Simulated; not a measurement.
Crystal: RuPbO3.

```
Pb Ru O
1.0
     4.00014    0.00000    0.00000
     0.00000    4.00014    0.00000
     0.00000    0.00000    4.00014
Pb Ru O
1 1 3
Direct
  0.50000 0.50000 0.50000
  0.00000 0.00000 0.00000
  0.50000 0.00000 0.00000
  0.00000 0.50000 0.00000
  0.00000 0.00000 0.50000
```

The cell comes from a database or a generator and needn't be the stable form of this composition.

Base run:

- Program: an electronic-structure code
- Functional: PBEsol
- Potentials or basis: built-in PAW
- Cutoff: 420 eV (not typed: the program's choice for these potentials)
- k mesh: 5 × 5 × 5
- Occupations: fermi-dirac, width 0.05 eV
- Spin: no spin polarisation

Its results: band gap on the k mesh none (metal or under the smearing width); pressure -9.5 GPa.

**Question.** After a change of settings the same cell gave: band gap on the k mesh none (metal or under the smearing width); pressure -2.5 GPa. Which change was it?
A. functional from PBEsol to PBE
B. functional from PBEsol to r2SCAN; cutoff from 420 eV (not typed: the program's choice for these potentials) to 500 eV (not typed: the program's choice for these potentials)
C. functional from PBEsol to BLYP
D. functional from PBEsol to revPBE

**Answer.** A.

PBE binds less tightly than PBEsol, so the same cell stands under more pressure.

Caveats: spin-orbit coupling is left out, which moves the levels of the heavy elements; the PAW data sets come from PBE, with cores solved anew for the run's functional, which leaves a small shift of forces and pressure (some runs).

Run times: 6 timed runs behind this (inputs of 5 atoms) needed 4 to 7 s of wall time each (median 4.8 s), on 2 threads of Arm Neoverse V1. Among them: PBEsol band structure, 4 s; revPBE band structure, 4 s; PBE band structure, 5.6 s; BLYP band structure, 5.9 s; r2SCAN band structure, 7 s. The times give a sense of scale, and aren't a controlled comparison. The hosts were shared with other jobs. The program was a development build.
